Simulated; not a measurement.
System: PbF4, a cell derived from the structure in space group 139 by a strain and random displacements, 5 atoms in the cell.

Level of theory: development build, PBE, all-electron LAPW, point nucleus.

k-mesh 3×3×3 Γ-centred; Fermi–Dirac smearing of 0.15 eV; no spin polarisation; no spin–orbit coupling.

```xyz
5
Lattice="4.2186 -0.0302 0.0319 -0.0302 4.2080 0.0092 -2.0641 -2.0802 4.0607" Properties=species:S:1:pos:R:3:forces:R:3 pbc="T T T" pressure_GPa=6.18
F     0.6573   -0.4791    3.8609   -0.1107    0.1519   -0.7889
F    -1.4951    1.8042    3.8945   -0.0138   -0.2039   -0.0899
F     0.6173    1.6537    1.8638   -0.0556   -0.4064    0.0219
F     2.6925   -0.3612    1.8618    1.0395   -0.0101    0.0297
Pb    0.6418   -0.4898    1.8093   -0.8594    0.4686    0.8271
```

Forces are in eV/Å.

```yaml
Largest_force: 1.282 eV/Å on Pb5
```

The k-mesh is modest, so these values aren't fully converged in k. Spin–orbit coupling is left out, which matters for 6p elements such as Tl, Pb and Bi.
